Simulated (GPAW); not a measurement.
# Pd (Fm-3m) in GPAW: further runs

Aim: see how the results for Pd move with the level of theory and the settings. Levels: PBEsol, PBEsol+D3, PBEsol+D3(BJ), PBEsol+D3(BJ)+ATM, PBEsol+D4. Tasks: relaxation of cell and atoms.

All numbers are computed with GPAW 26.7.0; they aren't measurements. Logs are shortened: lines on timing, memory, paths and dates and some standing lists are left out, and cuts for length are marked. The log counts tension as positive stress, the text compression.

### 1 Starting point

The structure is cubic, space group Fm-3m (No. 225). Conventional cell: a = 3.893 Å, b = 3.893 Å, c = 3.893 Å, α = 90.00°, β = 90.00°, γ = 90.00°. Pd (site symmetry m-3m) is surrounded by 12 Pd at 2.75 Å.

### 2 Relaxation of cell and atoms, PBEsol

run.py

```python
from ase import Atoms
from ase.filters import FrechetCellFilter
from ase.io import write
from ase.optimize import BFGS
from gpaw import GPAW, PW, setup_paths

setup_paths.insert(0, '.')

atoms = Atoms(['Pd'],
              cell=[[0.0, 1.9465, 1.9465],
                    [1.9465, 0.0, 1.9465],
                    [1.9465, 1.9465, 0.0]],
              scaled_positions=[[0.0, 0.0, 0.0]],
              pbc=True)

calc = GPAW(mode=PW(600),
            xc='PBEsol',
            kpts={'size': (12, 12, 12), 'gamma': True},
            occupations={'name': 'fermi-dirac', 'width': 0.05},
            nbands=17,
            convergence={'density': 1e-05, 'forces': 0.0001},
            maxiter=150,
            txt='gpaw.txt')
atoms.calc = calc
opt = BFGS(FrechetCellFilter(atoms), trajectory='relax.traj', logfile='-')
done = opt.run(fmax=0.02, steps=60)
calc.write('gs.gpw')
write('result.traj', atoms)
print('Converged:', done)
print('Cell:', atoms.cell.cellpar().round(4))
print('Volume:', round(atoms.get_volume(), 4))
print(atoms.get_scaled_positions().round(5))
```

Potentials or basis: PAW data sets generated in the run's folder for this functional, pw.

Run with:

```console
gpaw-setup -f PBEsol Pd
OMP_NUM_THREADS=1 python run.py
```

gpaw.txt:

```text
__  _  _
 | _ |_)|_||  |
 |__||  | ||/\| - 26.7.0

Input parameters:
  mode=PW(ecut=600.0),
  convergence={'density': 1e-05, 'forces': 0.0001},
  kpts=MonkhorstPack(size=(12, 12, 12), gamma=True),
  maxiter=150,
  nbands=17,
  occupations=Occupations(name='fermi-dirac', width=0.05),
  xc=XC(name='PBEsol')

Diagonalizing LCAO Hamiltonian
Converting LCAO to pw mode

       Pd

Atoms  # Å, Bohr magnetons
|   | symbol |        x |        y |        z |    initial magnetic moments |
|---|--------|----------|----------|----------|-----------------------------|
| 0 |     Pd | 0.000000 | 0.000000 | 0.000000 | ( 0.0000,  0.0000,  0.0000) |

Unit cell  # Å
| periodic |        x |        y |        z |  lengths |    angles |
|----------|----------|----------|----------|----------|-----------|
|      yes | 0.000000 | 1.946500 | 1.946500 | 2.752767 | 60.000000 |
|      yes | 1.946500 | 0.000000 | 1.946500 | 2.752767 | 60.000000 |
|      yes | 1.946500 | 1.946500 | 0.000000 | 2.752767 | 60.000000 |

Number of symmetries: 48
Symmetry operations  # r_c * U_cc + t_c -> r_c
|    | kind |            matrix            |
|----|------|------------------------------|
|  0 |  σ   |  1, 0, 0,  1, 0,-1,  1,-1, 0 |
|  1 |  C2  |  1, 0, 0,  1,-1, 0,  1, 0,-1 |
|  2 |  E   |  1, 0, 0,  0, 1, 0,  0, 0, 1 |
|  3 |  σ   |  1, 0, 0,  0, 0, 1,  0, 1, 0 |
|  4 |  C4  |  1, 0,-1,  1, 0, 0,  1,-1, 0 |
|  5 |  S6  |  1, 0,-1,  1,-1, 0,  1, 0, 0 |
|  6 |  σ   |  1, 0,-1,  0, 1,-1,  0, 0,-1 |
|  7 |  C3  |  1, 0,-1,  0, 0,-1,  0, 1,-1 |
|  8 |  S6  |  1,-1, 0,  1, 0, 0,  1, 0,-1 |
[... 149 lines left out ...]
SCF iterations
|iter     | |      energy | eigst |  dens |force |
|---------|-|-------------|-------|-------|------|
|iter:   1| |   -5.721736 | -0.10 |       |      |
|iter:   2| |   -5.450113 | -2.55 | -0.96 |      |
|iter:   3| |   -4.612340 | -1.42 | -1.01 |      |
|iter:   4| |   -4.601115 | -3.39 | -2.02 |      |
|iter:   5| |   -4.597270 | -3.96 | -2.18 |      |
|iter:   6| |   -4.597278c| -6.31 | -3.58 |      |
|iter:   7| |   -4.597279c| -7.12 | -4.13 |      |
|iter:   8| |   -4.597279c| -7.71c| -4.94 |      |
|iter:   9| |   -4.597279c| -8.53c| -5.58c|      |
|iter:  10| |   -4.597279c| -9.37c| -6.58c|-23.92c|

Converged in 10 steps
Energy contributions relative to reference atoms: (reference = -137160.600186)

Energy contributions:
  Kinetic:          -5.344195
  Coulomb:           0.463654
  Zero:             -0.148526
  External:          0.000000
  Xc:                0.441557
  Entropy:          -0.019540
  Spinorbit:         0.000000
  ----------------------------
  Free energy:      -4.607049
  Extrapolated:     -4.597279
[... 25 lines left out ...]
No gap
No difference between direct/indirect transitions

Stress tensor  # eV/Ang^3
|        x |        y |        z |
|----------|----------|----------|
[... 31 lines left out ...]
|  2 |  E   |  1, 0, 0,  0, 1, 0,  0, 0, 1 |
|  3 |  σ   |  1, 0, 0,  0, 0, 1,  0, 1, 0 |
|  4 |  C4  |  1, 0,-1,  1, 0, 0,  1,-1, 0 |
|  5 |  S6  |  1, 0,-1,  1,-1, 0,  1, 0, 0 |
|  6 |  σ   |  1, 0,-1,  0, 1,-1,  0, 0,-1 |
|  7 |  C3  |  1, 0,-1,  0, 0,-1,  0, 1,-1 |
|  8 |  S6  |  1,-1, 0,  1, 0, 0,  1, 0,-1 |
[... 149 lines left out ...]
SCF iterations
|iter     | |      energy | eigst |  dens |force |
|---------|-|-------------|-------|-------|------|
|iter:   1| |   -4.602846 | -2.04 |       |      |
|iter:   2| |   -4.601755 | -4.90 | -2.19 |      |
|iter:   3| |   -4.598697c| -3.98 | -2.25 |      |
|iter:   4| |   -4.598759c| -6.03 | -3.11 |      |
|iter:   5| |   -4.598808c| -6.31 | -3.35 |      |
|iter:   6| |   -4.598808c| -8.72c| -4.42 |      |
|iter:   7| |   -4.598808c| -8.78c| -4.64 |      |
|iter:   8| |   -4.598808c| -9.98c| -6.31c|      |
|iter:   9| |   -4.598808c|-10.48c| -6.63c|-25.03c|

Converged in 9 steps
Energy contributions relative to reference atoms: (reference = -137160.600186)

Energy contributions:
  Kinetic:          -4.705728
  Coulomb:          -0.058716
  Zero:             -0.148091
  External:          0.000000
  Xc:                0.323351
  Entropy:          -0.019249
  Spinorbit:         0.000000
  ----------------------------
  Free energy:      -4.608433
  Extrapolated:     -4.598808
[... 25 lines left out ...]
No gap
No difference between direct/indirect transitions

Stress tensor  # eV/Ang^3
|         x |         y |         z |
|-----------|-----------|-----------|
|  0.003567 | -0.000000 |  0.000000 |
| -0.000000 |  0.003567 | -0.000000 |
|  0.000000 | -0.000000 |  0.003567 |

Forces  # eV/Ang
|       x |       y |       z |
|---------|---------|---------|
| 0.00000 | 0.00000 | 0.00000 |  # Pd   0

Interpolating wave functions to new cell

       Pd

Atoms  # Å, Bohr magnetons
|   | symbol |         x |        y |         z |    initial magnetic moments |
|---|--------|-----------|----------|-----------|-----------------------------|
| 0 |     Pd | -0.000000 | 0.000000 | -0.000000 | ( 0.0000,  0.0000,  0.0000) |

Unit cell  # Å
| periodic |        x |        y |        z |  lengths |    angles |
|----------|----------|----------|----------|----------|-----------|
|      yes | 0.000000 | 1.938249 | 1.938249 | 2.741098 | 60.000000 |
|      yes | 1.938249 | 0.000000 | 1.938249 | 2.741098 | 60.000000 |
|      yes | 1.938249 | 1.938249 | 0.000000 | 2.741098 | 60.000000 |

Number of symmetries: 48
Symmetry operations  # r_c * U_cc + t_c -> r_c
|    | kind |            matrix            |
|----|------|------------------------------|
|  0 |  σ   |  1, 0, 0,  1, 0,-1,  1,-1, 0 |
|  1 |  C2  |  1, 0, 0,  1,-1, 0,  1, 0,-1 |
|  2 |  E   |  1, 0, 0,  0, 1, 0,  0, 0, 1 |
|  3 |  σ   |  1, 0, 0,  0, 0, 1,  0, 1, 0 |
|  4 |  C4  |  1, 0,-1,  1, 0, 0,  1,-1, 0 |
|  5 |  S6  |  1, 0,-1,  1,-1, 0,  1, 0, 0 |
|  6 |  σ   |  1, 0,-1,  0, 1,-1,  0, 0,-1 |
|  7 |  C3  |  1, 0,-1,  0, 0,-1,  0, 1,-1 |
|  8 |  S6  |  1,-1, 0,  1, 0, 0,  1, 0,-1 |
[... 149 lines left out ...]
SCF iterations
|iter     | |      energy | eigst |  dens |force |
|---------|-|-------------|-------|-------|------|
|iter:   1| |   -4.599305 | -3.10 |       |      |
|iter:   2| |   -4.599206 | -5.96 | -2.72 |      |
|iter:   3| |   -4.598914c| -5.06 | -2.78 |      |
|iter:   4| |   -4.598918c| -7.06 | -3.64 |      |
|iter:   5| |   -4.598921c| -7.39 | -3.88 |      |
|iter:   6| |   -4.598921c| -8.09c| -4.93 |      |
|iter:   7| |   -4.598922c| -8.06c| -5.17c|      |
|iter:   8| |   -4.598922c| -9.60c| -6.71c|-24.85c|

Converged in 8 steps
Energy contributions relative to reference atoms: (reference = -137160.600186)

Energy contributions:
  Kinetic:          -4.513170
  Coulomb:          -0.216239
  Zero:             -0.147981
  External:          0.000000
  Xc:                0.288049
  Entropy:          -0.019164
  Spinorbit:         0.000000
  ----------------------------
  Free energy:      -4.608504
  Extrapolated:     -4.598922
[... 25 lines left out ...]
No gap
No difference between direct/indirect transitions

Stress tensor  # eV/Ang^3
|         x |         y |         z |
|-----------|-----------|-----------|
| -0.000087 | -0.000000 |  0.000000 |
| -0.000000 | -0.000087 | -0.000000 |
|  0.000000 | -0.000000 | -0.000087 |

Forces  # eV/Ang
|        x |       y |       z |
|----------|---------|---------|
| -0.00000 | 0.00000 | 0.00000 |  # Pd   0

# Writing to gs.gpw (mode='')
```

stdout:

```text
Step          Energy          fmax
BFGS:    0       -4.607049        0.230011
BFGS:    1       -4.608433        0.052091
BFGS:    2       -4.608504        0.001263
Converged: True
Cell: [ 2.7411  2.7411  2.7411 60.     60.     60.    ]
Volume: 14.5633
[[0. 0. 0.]]
```

Run time: 17 s. Hardware: 1 thread of Intel Xeon 6975P-C (Granite Rapids), shared host; peak memory 0.17 GiB.

What came out:

* Free energy: -4.6085 eV
* Relaxed volume: 14.56 Å³/atom
* Relaxed cell: a = 2.741 Å, b = 2.741 Å, c = 2.741 Å, α = 60.00°, β = 60.00°, γ = 60.00°
* Space group after relaxing (to 0.05 Å): Fm-3m (No. 225)
* Energy gained by relaxing: 1.6 meV/atom
* Ionic steps: 3
* Pressure after relaxing: 0.0 GPa
* Band gap on the k mesh: none (metal or under the smearing width)

Step by step:
| step | energy change (eV) | largest force (eV/Å) | pressure (GPa) | volume (Å³) |
| --- | --- | --- | --- | --- |
| 1 | 0.0000 | 0.0000 | -2.50 | 14.75 |
| 2 | -0.0015 | 0.0000 | -0.57 | 14.61 |
| 3 | -0.0016 | 0.0000 | 0.01 | 14.56 |

Final structure:
```cif
data_structure
_symmetry_space_group_name_H-M 'P 1'
_symmetry_Int_Tables_number 1
_cell_length_a 2.7411
_cell_length_b 2.7411
_cell_length_c 2.7411
_cell_angle_alpha 60.000
_cell_angle_beta 60.000
_cell_angle_gamma 60.000
_cell_volume 14.56
loop_
_atom_site_label
_atom_site_type_symbol
_atom_site_fract_x
_atom_site_fract_y
_atom_site_fract_z
_atom_site_occupancy
Pd1 Pd 0.00000 0.00000 0.00000 1
```

Caveat: the real-space grid changes only in steps as the cell moves.

(Part 1 of 2 ends here.)
